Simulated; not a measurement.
Ni2SbTe: computed properties

The calculation used DFT r2SCAN, scalar-relativistic, plane waves, PAW.

Plane waves to 500 eV, a k mesh through Γ of 12×12×8 on the computed 4-atom cell and Gaussian smearing (0.10 eV); no spin polarisation.

The structure is relaxed at this level of theory with its symmetry kept. Whether it is the stable form of this composition wasn't checked.

```cif
data_structure
_symmetry_space_group_name_H-M 'P 1'
_symmetry_Int_Tables_number 1
_cell_length_a 3.9658
_cell_length_b 3.9658
_cell_length_c 5.2032
_cell_angle_alpha 90.000
_cell_angle_beta 90.000
_cell_angle_gamma 120.000
_cell_volume 70.87
loop_
_atom_site_label
_atom_site_type_symbol
_atom_site_fract_x
_atom_site_fract_y
_atom_site_fract_z
_atom_site_occupancy
Ni1 Ni 0.00000 0.00000 0.74629 1
Ni2 Ni 0.00000 0.00000 0.25371 1
Sb1 Sb 0.66667 0.33333 0.50000 1
Te1 Te 0.33333 0.66667 0.00000 1
```

| Quantity | Value |
| --- | --- |
| Space group | P-6m2 (No. 187) |
| Volume per atom | 17.72 Å³ |
| Formation energy from the elements' standard states (uncorrected) | -0.198 eV/atom |
| Generalised Kohn–Sham band gap | none (metal) |
| Density of states at the Fermi level | 2.53 states/eV per cell |
| Löwdin character within 0.5 eV of the Fermi level | Ni 3d 55 %, Te 5p 17 %, Sb 5p 16 % |
| Bulk modulus | 113 GPa |
| Its pressure derivative | 4.9 |
| Bader charges (e) | Ni (2 in the cell) -0.05, Sb (1 in the cell) 0.25, Te (1 in the cell) -0.14 |

Spin-orbit coupling is left out, which matters for the bands of heavy elements.

A ferromagnetic start lost its moments in a first run, so spin was left out; other magnetic orders weren't tried.

Cost: 6 runs of about 11 core-minutes in all, on Intel Xeon 6975P-C (Granite Rapids) (shared hosts).